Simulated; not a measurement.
O from a database structure: a single-point calculation in a plane-wave code (DDH-PBE0). Cell and atoms come from a relaxation with r2SCAN+rVV10.

```yaml
crystal:
  lattice:
    - [4.0422275034, 0.0, -0.0510976291]
    - [0.0, 4.0261597155, 0.0]
    - [-1.0645667235, 0.0, 2.7914532645]
  atoms:
    - { symbol: O, position: [0.3398637733, 0.6842021034, 0.6702381013] }
    - { symbol: O, position: [0.6601362267, 0.6842021034, 0.8297618987] }
    - { symbol: O, position: [0.6601362267, 0.3157978966, 0.3297618987] }
    - { symbol: O, position: [0.3398637733, 0.3157978966, 0.1702381013] }
  host: atoms
kpoints:
  mp_grid: { grid: [6, 4, 6] }
  band_path:
    path:
      - [0.0, 0.0, 0.0]
      - [0.0, 0.5, 0.0]
      - [0.0, 0.5, 0.5]
      - [0.0, 0.0, 0.5]
      - [-0.5, 0.0, 0.5]
      - [-0.5, 0.5, 0.5]
      - [-0.5, 0.5, 0.0]
      - [-0.5, 0.0, 0.0]
    npoints: 1
hamiltonian:
  xc:
    exchange: pbe
    correlation: pbe
    exx: { coeff: inverse_dielectric }
scf:
  occupations: { method: fixed }
  n_extra_bands: 5
output:
  forces: true
  stress: true
  eigenvalues: true
```

The output follows, shortened, with numbered blanks.
```
scf.n_extra_bands = 5 over 12 filled bands (N_el = 24.0): the run solves 17 bands
Pseudopotential: O, paw, valence charge 6, recommended cutoff 420 eV (normal)
Functional definition: unnamed
[1]
Crystal: 4 atoms, lattice volume = 45.211 Å³
Basis set: ecut = 420 eV, 885 PW (Γ)
[2]
[warm-up without exact exchange]
SCF 1 stopped early in 4 iterations: F = -2259.882390 eV  dr2 = 6.77e-6
[exact exchange on]
SCF 2 stopped early in 6 iterations: F = -2258.081434 eV  dr2 = 8.75e-7
hybrid outer 1: dexx = +3.245e-3 eV, tail = 8.80e-6 eV
SCF 3 converged in 4 iterations: F = -2258.081504 eV  dr2 = 4.92e-10
hybrid outer 2: dexx = +1.804e-7 eV, tail = 3.00e-9 eV, Δε = 1.04e-3 eV, ΔF = 1.40e-3 eV/Å
NSCF: frozen V_eff on 8 k-points
hybrid SCF converged: 2 outer / 10 inner (+4 warm-up)
Free energy (F): -2258.081504 eV
[3]
--- Per-component energies (eV) ---
  E_band       = -231.282894
  E_kinetic    = 689.103619
  E_local      = -1830.818383
  E_nonlocal   = 190.132373
  E_hartree    = 631.817496
  E_xc         = -243.682937
  E_vxc        = -310.474375
  E_exx        = -56.879961
  E_paw        = -614.169515
  E_vpaw       = -119.109339
  E_ewald      = -1023.523681
  E_core_change = -0.069806
--- Forces (eV/Å), atoms counted from 1 ---
[4]
--- Stress (GPa, compression-positive) ---
       -2.431627       0.000000      -1.366687
        0.000000       0.557658       0.000000
       -1.366687       0.000000       0.617150
  P = ⅓ Tr σ = -0.4189 GPa (-4.189 kbar)
--- Band table (eV; the first three rows and the last of 60) ---
[5]
```

The rows of the band table are 0: (0, 0, 0) = Γ, 1: (0, 0, 1/6), 2: (0, 0, 1/3), 59: (-1/2, -1/2, -1/2) = E.

Task: Fill in the blanks. They hold the forces, ε∞ and the exchange fraction, the Fermi energy and the band table, the symmetry found.

Result:
```
[1]
ε∞ on k-mesh 4×4×4 of a primitive cell: xx 3.3931, yy 4.3234, zz 9.7530; 3/Tr ε∞, of that cell with its empty space = 0.17172879145693196
[2]
Symmetry: 4 space group operations
Space group: P2/c (ITA 13)
[3]
Fermi energy:    1.356754 eV
[4]
  atom   1  O       0.68292    -0.24411      0.26001
  atom   2  O     -0.68292    -0.24411    -0.26001
  atom   3  O     -0.68292      0.24411    -0.26001
  atom   4  O       0.68292      0.24411      0.26001
[5]
  k-point 0: bands = […, -6.8451, -5.8709, -3.7862, -3.7288, 0.7013, 0.8089, 4.4012, 4.4439, 11.8348, 14.9493, …]
  k-point 1: bands = […, -7.1241, -5.7987, -4.0255, -3.6508, 0.5490, 0.6702, 4.2696, 4.4945, 12.3053, 14.6208, …]
  k-point 2: bands = […, -6.6133, -5.8208, -4.3192, -3.7624, 0.2357, 0.5093, 4.0650, 4.4502, 12.8967, 13.9594, …]
  k-point 59: bands = […, -6.1405, -6.1405, -3.4524, -3.4524, -0.2829, -0.2829, 4.8498, 4.8498, 13.3833, 13.3833, …]
```
Only the leading digits can be foreseen; the rest is this run's record.

DDH-PBE0 gives an indirect gap of 1.92 eV, from Z to C₂; the least direct gap is 1.95 eV at C₂. Edges are sought over the mesh and the listed points. The fraction of exact exchange came out as 0.172. The mean pressure at these positions is -0.4 GPa, compression counted positive. The stress of a hybrid is loosely converged here. The largest force is 0.77 eV/Å.

Run as `dft run input.yaml --threads 2 --pin off --max-ram 2211MiB --backend cpu --events-out ev --progress --plain --runs-dir out`.

Task: It ran on 2 threads of Arm Neoverse V2, with other jobs on the host, load about 0.9 per core. About how long did it take, and how much host memory at the peak?

Result: About 91 s, with a peak of 1.3 GiB.

Calculated for a static, non-magnetic cell.

The meshes of the hybrids are coarse, so their gaps aren't converged to the digits shown.
